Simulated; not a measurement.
HgS, one cell by several methods

```
Hg S
1.0
     0.00000    2.92900    2.92900
     2.92900    0.00000    2.92900
     2.92900    2.92900    0.00000
Hg S
1 1
Direct
  0.00000 0.00000 0.00000
  0.75000 0.75000 0.75000
```

Atoms are numbered in the order listed.

Conventional cell: a = 5.858 Å, b = 5.858 Å, c = 5.858 Å, α = 90.00°, β = 90.00°, γ = 90.00°. Hg (atom 1) has 4 S at 2.54 Å as nearest neighbours. S (atom 2) has 4 Hg at 2.54 Å as nearest neighbours.

The cell is COD entry 1011368, as deposited and not checked against the literature; nothing was relaxed.

Spin–orbit coupling is left out, though it moves levels of the heavy atoms by tenths of an eV or more.

Levels of theory: DFT, r2SCAN, PAW with the program's default frozen-core files, scalar-relativistic; DFT, r2SCAN, all-electron LAPW, scalar-relativistic.

For PAW: a Γ-centred 8×8×8 k mesh, Fermi–Dirac smearing of 0.02 eV, cutoff 500 eV, no spin polarisation; the PAW files were made with PBE, and the program remakes their frozen cores for this functional. LAPW targets a basis error of 1 meV/atom. The runs share mesh, smearing and spin set-up. Plane-wave (PAW) pressures include the program's estimate of the Pulay term.

Stress and pressure are positive in compression.

Levels count from the Fermi level.

| quantity | PAW | LAPW |
| --- | --- | --- |
| pressure (GPa) | 2.29 | 2.29 |
| highest filled level at X (eV) | -2.413 | -2.414 |
| lowest empty level at X (eV) | 3.479 | 3.479 |
| highest filled level at U (eV) | -1.954 | -1.955 |
| lowest empty level at U (eV) | 3.622 | 3.622 |
| highest filled level at K (eV) | -1.954 | -1.955 |
| lowest empty level at K (eV) | 3.622 | 3.622 |

Timing: of two timed runs behind this (inputs of 2 atoms), the shorter took 11 s of wall time and the longer 25 s, on one thread (processor not recorded). The program was a development build.
